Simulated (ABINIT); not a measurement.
Crystal: TePt.

```xyz
4
Lattice="1.9816 1.1441 6.6610 -1.9816 1.1441 6.6610 0.0000 -2.2881 6.6610" Properties=species:S:1:pos:R:3 pbc="T T T"
Pt    0.0000    0.0000    2.5911
Pt    0.0000    0.0000   17.3920
Te    0.0000    0.0000    8.0332
Te    0.0000    0.0000   11.9499
```

Base run:

```yaml
Program: ABINIT 10.8.3 (patched build)
Functional: PBE
Potentials_or_basis: JTH PAW PBE v2.0
Cutoff: 435 eV
k_mesh: 8 × 8 × 8
Occupations: fermi-dirac, width 0.05 eV
Spin: no spin polarisation
Hubbard_terms: Pt d U = 4 eV
```

Its results: band gap on the k mesh none (metal or under the smearing width); pressure 5.5 GPa; largest force 0.585 eV/Å.

Problem. The run is repeated on the same cell with these changes: hubbard terms from Pt d U = 4 eV to Pt d U = 0 eV. What comes out?

Solution. Band gap on the k mesh none (metal or under the smearing width); pressure 6.6 GPa; largest force 0.641 eV/Å.

Caveats: U without spin polarisation on a metal has little footing; the U is typed as a test and isn't derived for this compound.

Of two timed runs behind this (PBE+U single point; inputs of 4 atoms), the shorter took 4.3 min of wall time and the longer 4.4 min, on one thread of Arm Neoverse V1. Launch command: `abinit run.abi > log 2>&1`. The hosts were shared with other jobs, which can slow a run.
